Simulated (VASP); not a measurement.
# GaSe (R3m) in VASP: settings compared

One crystal, GaSe, is run at these levels: LDA, TB-mBJ; tasks: band structure.

Everything below comes from runs of VASP 6.6.1. Logs are shortened: lines on timing, memory, paths and dates and some standing lists are left out, and cuts for length are marked.

### Step 1. The structure

Symmetry: R3m, No. 160, trigonal system. Conventional cell: a = 3.774 Å, b = 3.774 Å, c = 26.114 Å, α = 90.00°, β = 90.00°, γ = 120.00°. Se (site symmetry 3m) is surrounded by 3 Ga at 2.47 Å. Around Se (site symmetry 3m) lie 3 Ga at 2.47 Å. Ga (site symmetry 3m) has 1 Ga at 2.44 Å and 3 Se at 2.47 Å as nearest neighbours. Around Ga (site symmetry 3m) lie 1 Ga at 2.44 Å and 3 Se at 2.47 Å.

Measurements of this composition are mostly on another form, of space group No. 187.

### Step 2. Band structure, LDA

The input, POSCAR:

```
GaSe
1.0
    1.8870902652      1.0895120726      8.7046986292
   -1.8870902652      1.0895120726      8.7046986292
    0.0000000000     -2.1790241452      8.7046986292
Se Ga
2 2
Direct
    0.5759746700      0.5759746700      0.5759746700
    0.7576723700      0.7576723700      0.7576723700
    0.9535395200      0.9535395200      0.9535395200
    0.0468134400      0.0468134400      0.0468134400
```

The input, INCAR.step1:

```
ALGO = Normal ; EDIFF = 1E-6
ENCUT = 520 ; ISIF = 2
ISMEAR = 0 ; LASPH = T
LCHARG = T ; LREAL = F
LWAVE = F ; NBANDS = 27
NELM = 100 ; PREC = Accurate
SIGMA = 0.02
```

The input, KPOINTS.step1:

```
k-points
0
Gamma
  8 8 8
```

The input, INCAR.step2:

```
ALGO = Normal ; EDIFF = 1E-6
ENCUT = 520 ; ICHARG = 11
ISIF = 2 ; ISMEAR = 0
LASPH = T ; LCHARG = F
LREAL = F ; LWAVE = F
NBANDS = 27 ; NELM = 100
PREC = Accurate ; SIGMA = 0.05
```

The input, KPOINTS.step2:

```
path GLB1,BZGX,QFP1Z,LP
15
line-mode
reciprocal
 0.0000000000  0.0000000000  0.0000000000  G
 0.5000000000  0.0000000000  0.0000000000  L

 0.5000000000  0.0000000000  0.0000000000  L
 0.5000000000  0.1771106304 -0.1771106304  B1

 0.8228893696  0.5000000000  0.1771106304  B
 0.5000000000  0.5000000000  0.5000000000  Z

 0.5000000000  0.5000000000  0.5000000000  Z
 0.0000000000  0.0000000000  0.0000000000  G

 0.0000000000  0.0000000000  0.0000000000  G
 0.3385553152  0.0000000000 -0.3385553152  X

 0.6614446848  0.3385553152  0.0000000000  Q
 0.5000000000  0.5000000000  0.0000000000  F

 0.5000000000  0.5000000000  0.0000000000  F
 0.6614446848  0.6614446848  0.1771106304  P1

 0.6614446848  0.6614446848  0.1771106304  P1
 0.5000000000  0.5000000000  0.5000000000  Z

 0.5000000000  0.0000000000  0.0000000000  L
 0.8228893696  0.3385553152  0.3385553152  P
```

Potentials or basis: VASP PAW LDA potentials, release 64 (Se, Ga_d).

Launch:

```sh
$ cat potpaw_LDA.64/Se/POTCAR potpaw_LDA.64/Ga_d/POTCAR > POTCAR
$ cp INCAR.step1 INCAR
$ cp KPOINTS.step1 KPOINTS
$ mpirun -np 1 vasp_std > vasp.out
$ cp INCAR.step2 INCAR
$ cp KPOINTS.step2 KPOINTS
$ mpirun -np 1 vasp_std > vasp.out
```

OUTCAR:

```text
EDIFF = 1E-6
   ENCUT = 520
   ICHARG = 11
   ISIF = 2
   ISMEAR = 0
   LASPH = T
   LREAL = F
   NELM = 100
   PREC = Accurate

 ion  position               nearest neighbor table
   1  0.576  0.576  0.576-   3 2.47   3 2.47   3 2.47
   2  0.758  0.758  0.758-   4 2.47   4 2.47   4 2.47
   3  0.954  0.954  0.954-   4 2.44   1 2.47   1 2.47   1 2.47
   4  0.047  0.047  0.047-   3 2.44   2 2.47   2 2.47   2 2.47

  LATTYP: Found a trigonal (rhomboedric) cell.
 ALAT       =     8.9732895000
 COS(alpha) =     0.9115471185

  Lattice vectors:

 A1 = (   1.8870902652,   1.0895120726,   8.7046986292)
 A2 = (  -1.8870902652,   1.0895120726,   8.7046986292)
 A3 = (   0.0000000000,  -2.1790241452,   8.7046986292)

Analysis of symmetry for initial positions (statically):
=====================================================================
 Subroutine PRICEL returns:
 Original cell was already a primitive cell.

 Routine SETGRP: Setting up the symmetry group for a
 trigonal (rhombohedral) supercell.

 Subroutine GETGRP returns: Found  6 space group operations
 (whereof  6 operations were pure point group operations)
 out of a pool of 12 trial point group operations.

The static configuration has the point symmetry C_3v.

Analysis of symmetry for dynamics (positions and initial velocities):
=====================================================================
 Subroutine PRICEL returns:
 Original cell was already a primitive cell.

 Routine SETGRP: Setting up the symmetry group for a
 trigonal (rhombohedral) supercell.

 Subroutine GETGRP returns: Found  6 space group operations
 (whereof  6 operations were pure point group operations)
 out of a pool of 12 trial point group operations.

The dynamic configuration has the point symmetry C_3v.

 Subroutine INISYM returns: Found  6 space group operations
 (whereof  6 operations are pure point group operations),
 and found     1 'primitive' translations

----------------------------------------------------------------------------------------

                                     Primitive cell

  volume of cell :     107.3816

  direct lattice vectors                    reciprocal lattice vectors
     1.887090265  1.089512073  8.704698629     0.264958179  0.152973676  0.038293495
    -1.887090265  1.089512073  8.704698629    -0.264958179  0.152973676  0.038293495
     0.000000000 -2.179024145  8.704698629     0.000000000 -0.305947352  0.038293495

  length of vectors
     8.973289500  8.973289500  8.973289500     0.308334516  0.308334516  0.308334516

  position of ions in fractional coordinates (direct lattice)
     0.575974670  0.575974670  0.575974670
     0.757672370  0.757672370  0.757672370
     0.953539520  0.953539520  0.953539520
     0.046813440  0.046813440  0.046813440

  ion indices of the primitive-cell ions
   primitive index   ion index
                 1           1
                 2           2
                 3           3
                 4           4

----------------------------------------------------------------------------------------

 KPOINTS: path GLB1,BZGX,QFP1Z,LP

Interpolating k-points between supplied coordinates.

 Line segments in fractional coordinates (reciprocal lattice):
    0.000000  0.000000  0.000000  ...  0.500000  0.000000  0.000000
    0.500000  0.000000  0.000000  ...  0.500000  0.177111 -0.177111
    0.822889  0.500000  0.177111  ...  0.500000  0.500000  0.500000
    0.500000  0.500000  0.500000  ...  0.000000  0.000000  0.000000
    0.000000  0.000000  0.000000  ...  0.338555  0.000000 -0.338555
    0.661445  0.338555  0.000000  ...  0.500000  0.500000  0.000000
    0.500000  0.500000  0.000000  ...  0.661445  0.661445  0.177111
    0.661445  0.661445  0.177111  ...  0.500000  0.500000  0.500000
    0.500000  0.000000  0.000000  ...  0.822889  0.338555  0.338555

 Generated    15 points on each line segment, for a total of    135 k-points:

 Following reciprocal coordinates:
            Coordinates               Weight
  0.000000  0.000000  0.000000      0.007407
  0.035714  0.000000  0.000000      0.007407
  0.071429  0.000000  0.000000      0.007407
  0.107143  0.000000  0.000000      0.007407
  0.142857  0.000000  0.000000      0.007407
  0.178571  0.000000  0.000000      0.007407
[... 16 lines left out ...]
  0.500000  0.088555 -0.088555      0.007407
  0.500000  0.101206 -0.101206      0.007407
 [... further k-points ...]
   k-points           NKPTS =    135   k-points in BZ     NKDIM =    135   number of bands    NBANDS=     27
   number of dos      NEDOS =    301   number of ions     NIONS =      4
   total plane-waves  NPLWV = 343000
   dimension x,y,z NGX =    70 NGY =   70 NGZ =   70
   dimension x,y,z NGXF=   140 NGYF=  140 NGZF=  140
   ions per type =               2   2
   NGX,Y,Z   is equivalent  to a cutoff of  12.97, 12.97, 12.97 a.u.
   NGXF,Y,Z  is equivalent  to a cutoff of  25.94, 25.94, 25.94 a.u.
 SYSTEM =  unknown system
[... 55 lines left out ...]

  energy without entropy =      -15.94842472  energy(sigma->0) =      -15.94842472

 E-fermi :   2.4471     XC(G=0):  -9.0822

 val. band max:        2.1756158723   @ k =   0.5231   0.5231   0.4539
 cond. band min:       3.2860773415   @ k =   0.5000   0.5000   0.5000
 fundamental gap:      1.1104614692
 Fermi energy:         2.4471415836

 k-point     1 :       0.0000    0.0000    0.0000
  band No.  band energies     occupation
      1     -12.7532      2.00000
      2     -12.6269      2.00000
      3     -12.6269      2.00000
      4     -12.5644      2.00000
      5     -12.5644      2.00000
      6     -12.5620      2.00000
[... 19 lines left out ...]
     26       8.5762      0.00000
     27       8.9897      0.00000

 k-point     2 :       0.0357    0.0000    0.0000
  band No.  band energies     occupation
      1     -12.7533      2.00000
      2     -12.6304      2.00000
      3     -12.6267      2.00000
      4     -12.5682      2.00000
      5     -12.5639      2.00000
      6     -12.5624      2.00000
[... 19 lines left out ...]
     26       8.6106      0.00000
     27       8.9866      0.00000

 k-point     3 :       0.0714    0.0000    0.0000
  band No.  band energies     occupation
      1     -12.7534      2.00000
      2     -12.6404      2.00000
      3     -12.6262      2.00000
      4     -12.5794      2.00000
      5     -12.5632      2.00000
      6     -12.5625      2.00000
[... 19 lines left out ...]
     26       8.6634      0.00000
     27       8.9836      0.00000

 k-point     4 :       0.1071    0.0000    0.0000
  band No.  band energies     occupation
      1     -12.7539      2.00000
      2     -12.6549      2.00000
      3     -12.6255      2.00000
      4     -12.5960      2.00000
      5     -12.5643      2.00000
      6     -12.5602      2.00000
[... 19 lines left out ...]
     26       8.6621      0.00000
     27       8.9908      0.00000

 k-point     5 :       0.1429    0.0000    0.0000
  band No.  band energies     occupation
      1     -12.7553      2.00000
      2     -12.6713      2.00000
      3     -12.6246      2.00000
      4     -12.6157      2.00000
      5     -12.5658      2.00000
      6     -12.5575      2.00000
[... 19 lines left out ...]
     26       8.6031      0.00000
     27       9.0235      0.00000

 k-point     6 :       0.1786    0.0000    0.0000
  band No.  band energies     occupation
      1     -12.7584      2.00000
      2     -12.6870      2.00000
      3     -12.6366      2.00000
      4     -12.6238      2.00000
      5     -12.5677      2.00000
      6     -12.5544      2.00000
[... 444 lines left out ...]
      1     -12.8277      2.00000
      2     -12.7473      2.00000
      3     -12.7147      2.00000
      4     -12.6274      2.00000
      5     -12.5769      2.00000
      6     -12.5309      2.00000
[... 19 lines left out ...]
     26       9.0568      0.00000
     27      10.7386      0.00000

 k-point    22 :       0.5000    0.0759   -0.0759
  band No.  band energies     occupation
      1     -12.8274      2.00000
      2     -12.7478      2.00000
      3     -12.7147      2.00000
      4     -12.6290      2.00000
      5     -12.5751      2.00000
      6     -12.5327      2.00000
[... 19 lines left out ...]
     26       9.1504      0.00000
     27      10.8816      0.00000

 k-point    23 :       0.5000    0.0886   -0.0886
  band No.  band energies     occupation
      1     -12.8271      2.00000
      2     -12.7485      2.00000
      3     -12.7147      2.00000
      4     -12.6306      2.00000
      5     -12.5732      2.00000
      6     -12.5346      2.00000
[... 19 lines left out ...]
     26       9.2603      0.00000
     27      10.9201      0.00000

 k-point    24 :       0.5000    0.1012   -0.1012
  band No.  band energies     occupation
      1     -12.8269      2.00000
      2     -12.7493      2.00000
      3     -12.7147      2.00000
      4     -12.6321      2.00000
      5     -12.5713      2.00000
      6     -12.5365      2.00000
[... 19 lines left out ...]
     26       9.3821      0.00000
     27      10.8975      0.00000

 [... further k-points ...]
[... 5 lines left out ...]
  --------------------------------------------------------------------------------------
  -------------------------------------------------------------------------------------
  Total        0.6302674      0.6302674     -0.2311361      0.0000000      0.0000000      0.0000000
  in kB        9.4038499      9.4038499     -3.4486456      0.0000000      0.0000000      0.0000000
  external PRESSURE =       5.1196847 kB  Pullay stress =       0.0000000 kB

 VOLUME and BASIS-vectors are now :
 -----------------------------------------------------------------------------
  energy-cutoff  :      520.00
  volume of cell :      107.38
      direct lattice vectors                 reciprocal lattice vectors
     1.887090265  1.089512073  8.704698629     0.264958179  0.152973676  0.038293495
    -1.887090265  1.089512073  8.704698629    -0.264958179  0.152973676  0.038293495
     0.000000000 -2.179024145  8.704698629     0.000000000 -0.305947352  0.038293495

 POSITION                                       TOTAL-FORCE (eV/Angst)
 -----------------------------------------------------------------------------------
      0.00000      0.00000     15.04106         0.000000      0.000000     -0.077265
      0.00000      0.00000     19.78593         0.000000     -0.000000      0.084536
      0.00000      0.00000     24.90082         0.000000      0.000000      0.060606
      0.00000      0.00000      1.22249         0.000000      0.000000     -0.067878
 -----------------------------------------------------------------------------------
    total drift:                               -0.000000     -0.000000      0.000074

  FREE ENERGIE OF THE ION-ELECTRON SYSTEM (eV)
  ---------------------------------------------------
  free  energy   TOTEN  =       -15.9484247172 eV

  energy  without entropy=      -15.9484247172  energy(sigma->0) =      -15.94842472
```

It took 14 min on 1 thread of Intel Xeon 6975P-C (Granite Rapids), shared host; peak memory 0.66 GiB.

Results:

| Quantity | Value |
| --- | --- |
| Band gap on the k mesh | 1.12 eV, direct |
| Band gap along the path | 1.11 eV, indirect (least direct gap 1.12 eV) |

Levels at the corners of the path, in eV from the valence-band top:
| point | band 15 | band 16 | band 17 | band 18 | band 19 | band 20 | band 21 | band 22 | band 23 | band 24 |
| --- | --- | --- | --- | --- | --- | --- | --- | --- | --- | --- |
| Γ | -1.03 | -1.03 | -0.97 | -0.92 | -0.92 | 1.74 | 2.37 | 4.25 | 4.25 | 5.63 |
| L | -3.53 | -2.37 | -2.15 | -2.07 | -1.75 | 1.63 | 1.93 | 4.00 | 4.05 | 5.00 |
| L | -3.53 | -2.37 | -2.15 | -2.07 | -1.75 | 1.63 | 1.93 | 4.00 | 4.05 | 5.00 |
| B1 | -4.34 | -3.93 | -2.53 | -2.00 | -1.82 | 2.10 | 2.90 | 4.25 | 5.09 | 6.31 |
| B | -4.34 | -3.93 | -2.53 | -2.00 | -1.82 | 2.10 | 2.90 | 4.25 | 5.09 | 6.31 |
| Z | -1.06 | -1.06 | -0.90 | -0.90 | -0.01 | 1.11 | 2.36 | 4.23 | 4.23 | 5.66 |
| Z | -1.06 | -1.06 | -0.90 | -0.90 | -0.01 | 1.11 | 2.36 | 4.23 | 4.23 | 5.66 |
| Γ | -1.03 | -1.03 | -0.97 | -0.92 | -0.92 | 1.74 | 2.37 | 4.25 | 4.25 | 5.63 |
| Γ | -1.03 | -1.03 | -0.97 | -0.92 | -0.92 | 1.74 | 2.37 | 4.25 | 4.25 | 5.63 |
| X | -4.35 | -3.94 | -2.54 | -2.00 | -1.80 | 2.10 | 2.89 | 4.25 | 5.07 | 6.33 |
| Q | -4.35 | -3.94 | -2.54 | -2.00 | -1.80 | 2.10 | 2.89 | 4.25 | 5.07 | 6.33 |
| F | -3.44 | -2.41 | -2.23 | -2.10 | -1.66 | 1.57 | 1.96 | 3.76 | 4.06 | 4.85 |
| F | -3.44 | -2.41 | -2.23 | -2.10 | -1.66 | 1.57 | 1.96 | 3.76 | 4.06 | 4.85 |
| P1 | -3.46 | -2.40 | -2.20 | -2.11 | -1.69 | 1.66 | 1.90 | 3.79 | 4.11 | 4.88 |
| P1 | -3.46 | -2.40 | -2.20 | -2.11 | -1.69 | 1.66 | 1.90 | 3.79 | 4.11 | 4.88 |
| Z | -1.06 | -1.06 | -0.90 | -0.90 | -0.01 | 1.11 | 2.36 | 4.23 | 4.23 | 5.66 |
| L | -3.53 | -2.37 | -2.15 | -2.07 | -1.75 | 1.63 | 1.93 | 4.00 | 4.05 | 5.00 |
| P | -3.46 | -2.40 | -2.20 | -2.11 | -1.69 | 1.66 | 1.90 | 3.79 | 4.11 | 4.88 |

Caveat: the log is that of the step along the path at fixed density, whose energy, stress, charges and moments have no meaning.

### Step 3. Band structure, TB-mBJ

POSCAR is that of step 2.

The input, INCAR.step1:

```
ALGO = Normal ; EDIFF = 1E-5
ENCUT = 520 ; GGA = PE
ISIF = 2 ; ISMEAR = 0
LASPH = T ; LCHARG = F
LREAL = F ; LWAVE = T
NBANDS = 27 ; NELM = 100
PREC = Accurate ; SIGMA = 0.02
```

The input, INCAR.step2:

```
ALGO = Normal ; EDIFF = 1E-6
ENCUT = 520 ; ISIF = 2
ISMEAR = 0 ; ISTART = 1
LASPH = T ; LCHARG = F
LREAL = F ; LWAVE = F
METAGGA = MBJ ; NBANDS = 27
NELM = 100 ; PREC = Accurate
SIGMA = 0.02
```

The input, KPOINTS:

```
k-points
0
Gamma
  8 8 8
```

The input, KPOINTS_OPT:

```
path GLB1,BZGX,QFP1Z,LP
15
line-mode
reciprocal
 0.0000000000  0.0000000000  0.0000000000  G
 0.5000000000  0.0000000000  0.0000000000  L

 0.5000000000  0.0000000000  0.0000000000  L
 0.5000000000  0.1771106304 -0.1771106304  B1

 0.8228893696  0.5000000000  0.1771106304  B
 0.5000000000  0.5000000000  0.5000000000  Z

 0.5000000000  0.5000000000  0.5000000000  Z
 0.0000000000  0.0000000000  0.0000000000  G

 0.0000000000  0.0000000000  0.0000000000  G
 0.3385553152  0.0000000000 -0.3385553152  X

 0.6614446848  0.3385553152  0.0000000000  Q
 0.5000000000  0.5000000000  0.0000000000  F

 0.5000000000  0.5000000000  0.0000000000  F
 0.6614446848  0.6614446848  0.1771106304  P1

 0.6614446848  0.6614446848  0.1771106304  P1
 0.5000000000  0.5000000000  0.5000000000  Z

 0.5000000000  0.0000000000  0.0000000000  L
 0.8228893696  0.3385553152  0.3385553152  P
```

Potentials or basis: VASP PAW PBE potentials, release 64 (Se, Ga_d).

Launch:

```sh
$ cat potpaw_PBE.64/Se/POTCAR potpaw_PBE.64/Ga_d/POTCAR > POTCAR
$ cp INCAR.step1 INCAR
$ mpirun -np 1 vasp_std > vasp.out
$ cp INCAR.step2 INCAR
$ mpirun -np 1 vasp_std > vasp.out
```

It took 44 min on 1 thread of Intel Xeon 6975P-C (Granite Rapids), shared host; peak memory 0.83 GiB.

It converged, with:

| Property | Result |
| --- | --- |
| Band gap on the k mesh | 2.44 eV, direct |
| Band gap along the path | 2.44 eV, direct |

Levels at the corners of the path, in eV from the valence-band top:
```
point  band 16  band 17  band 18  band 19  band 20  band 21  band 22  band 23
    Γ    -1.16    -1.06    -1.06    -0.63     2.81     3.46     4.83     4.83
    L    -2.38    -2.18    -1.99    -1.58     2.47     2.79     4.69     4.86
    L    -2.38    -2.18    -1.99    -1.58     2.47     2.79     4.69     4.86
   B1    -3.77    -2.45    -1.86    -1.77     2.80     3.80     4.87     5.93
    B    -3.77    -2.45    -1.86    -1.77     2.80     3.80     4.87     5.93
    Z    -1.18    -1.04    -1.04     0.00     2.44     3.45     4.82     4.82
    Z    -1.18    -1.04    -1.04     0.00     2.44     3.45     4.82     4.82
    Γ    -1.16    -1.06    -1.06    -0.63     2.81     3.46     4.83     4.83
    Γ    -1.16    -1.06    -1.06    -0.63     2.81     3.46     4.83     4.83
    X    -3.78    -2.45    -1.86    -1.77     2.80     3.79     4.87     5.92
    Q    -3.78    -2.45    -1.86    -1.77     2.80     3.79     4.87     5.92
    F    -2.41    -2.15    -2.14    -1.50     2.53     2.72     4.64     4.72
    F    -2.41    -2.15    -2.14    -1.50     2.53     2.72     4.64     4.72
   P1    -2.40    -2.15    -2.11    -1.52     2.58     2.69     4.63     4.80
   P1    -2.40    -2.15    -2.11    -1.52     2.58     2.69     4.63     4.80
    Z    -1.18    -1.04    -1.04     0.00     2.44     3.45     4.82     4.82
    L    -2.38    -2.18    -1.99    -1.58     2.47     2.79     4.69     4.86
    P    -2.40    -2.15    -2.11    -1.52     2.58     2.69     4.63     4.80
```

Caveat: the PAW data sets were made with another functional, which shifts forces and pressure a little.
